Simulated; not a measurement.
All cells below were computed with r2SCAN (plane-wave PAW, no spin polarisation, atoms fixed as given).

Question: Which of them gave these results: gap on the mesh 7.89 eV, pressure -2.0 GPa, largest force 0.00 eV/Å, largest positive Bader charge +1.70 e?
A.
BPd2 (500 eV, 8×8×8 mesh on the cell that ran, as a rule the primitive one, fermi-dirac 0.0332 eV)
```cif
data_structure
_symmetry_space_group_name_H-M 'Ibam'
_symmetry_Int_Tables_number 72
_cell_length_a 4.9186
_cell_length_b 8.7117
_cell_length_c 5.3771
_cell_angle_alpha 90.000
_cell_angle_beta 90.000
_cell_angle_gamma 90.000
_cell_volume 230.40
loop_
_atom_site_label
_atom_site_type_symbol
_atom_site_symmetry_multiplicity
_atom_site_Wyckoff_symbol
_atom_site_fract_x
_atom_site_fract_y
_atom_site_fract_z
_atom_site_occupancy
B1 B 4 a 0.00000 0.00000 0.25000 1
Pd1 Pd 8 j 0.79100 0.11000 0.00000 1
```
B.
CaF2 (500 eV, 8×8×8 mesh on the cell that ran, as a rule the primitive one, methfessel-paxton 0.0291 eV)
```cif
data_structure
_symmetry_space_group_name_H-M 'Fm-3m'
_symmetry_Int_Tables_number 225
_cell_length_a 5.4820
_cell_length_b 5.4820
_cell_length_c 5.4820
_cell_angle_alpha 90.000
_cell_angle_beta 90.000
_cell_angle_gamma 90.000
_cell_volume 164.75
loop_
_atom_site_label
_atom_site_type_symbol
_atom_site_symmetry_multiplicity
_atom_site_Wyckoff_symbol
_atom_site_fract_x
_atom_site_fract_y
_atom_site_fract_z
_atom_site_occupancy
Ca1 Ca 4 a 0.00000 0.00000 0.00000 1
F1 F 8 c 0.25000 0.75000 0.75000 1
```
C.
YN (500 eV, 9×9×9 mesh on the cell that ran, as a rule the primitive one, fermi-dirac 0.0197 eV)
```cif
data_structure
_symmetry_space_group_name_H-M 'Fm-3m'
_symmetry_Int_Tables_number 225
_cell_length_a 4.9255
_cell_length_b 4.9255
_cell_length_c 4.9255
_cell_angle_alpha 90.000
_cell_angle_beta 90.000
_cell_angle_gamma 90.000
_cell_volume 119.49
loop_
_atom_site_label
_atom_site_type_symbol
_atom_site_symmetry_multiplicity
_atom_site_Wyckoff_symbol
_atom_site_fract_x
_atom_site_fract_y
_atom_site_fract_z
_atom_site_occupancy
Y1 Y 4 a 0.00000 0.00000 0.00000 1
N1 N 4 b 0.50000 0.00000 0.00000 1
```

Answer: B. The others gave YN: gap 0.67 eV, -3.0 GPa; BPd2: no gap, -3.1 GPa.

Origins: CaF2, a database entry at a rescaled volume; YN, a database entry at a rescaled volume; BPd2, a known structure type with other elements, at an estimated volume.

Timing: 3 timed runs behind this (inputs of 2 to 6 atoms) needed 13 s to 2 min of wall time each, on one thread of Intel Xeon Platinum 8488C (Sapphire Rapids), where recorded. Launch command: `dft run input.yaml --threads 1 --pin off --max-ram 2560MiB --backend cpu --events-out ev --progress --plain --runs-dir out`. Some hosts were shared, and the program was a development build.
